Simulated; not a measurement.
**Rb₂LiGaF₆: Coordination and ⁷¹Ga quadrupole coupling**

Cell: a Materials Project structure (computed, not necessarily an observed phase), atoms as given.

Space group R-3m:H (No. 166); a = 5.9668, c = 29.0364 Å, γ = 120.00°.

```csv
site,Wyckoff,site symmetry,x,y,z
Rb1,6c,3m,0.0000,0.0000,0.7171
Rb3,6c,3m,0.0000,0.0000,0.8724
Li,6c,3m,0.0000,0.0000,0.4041
Ga7,3b,-3m,0.0000,0.0000,0.5000
Ga8,3a,-3m,0.0000,0.0000,0.0000
F9,18h,.m,0.3562,0.1781,0.3713
F15,18h,.m,0.1473,0.2946,0.4594
```

One atom of each set is listed; the run and its k-mesh use a cell of 20 atoms with edges of 10.27, 10.27, 10.27 Å.

Level of theory: DFT, r2SCAN, plane waves and PAW, scalar-relativistic, 500 eV cutoff, Γ-centred 5×5×5 k-points, Fermi–Dirac smearing 0.02 eV.

Q(⁷¹Ga) = 107.0 mb.

Problem. Rank these Ga sites by |C_Q|, smallest first.
A. Ga8: 6 F at 1.95 Å
B. Ga7: 6 F at 1.92 Å

Solution. A (1.88 MHz, η = 0.00), B (4.73 MHz, η = 0.00).

An axis of threefold or higher order runs through Ga8 and Ga7, so V_zz lies along it and η is zero. Like point charges on the first shell alone (each adding as 1/d³) would give the same order.

The largest force is 0.4 eV/Å, so the atoms aren't at the calculated equilibrium and relaxing them would move these values.

The run behind this (20 atoms in its input) took 1.8 min on one thread of Arm Neoverse V1. Command: `dft run input.yaml --threads 1 --pin off --max-ram 2560MiB --backend cpu --events-out ev --progress --plain --runs-dir out`. The host was shared, so the time is rough. The program was a development build.
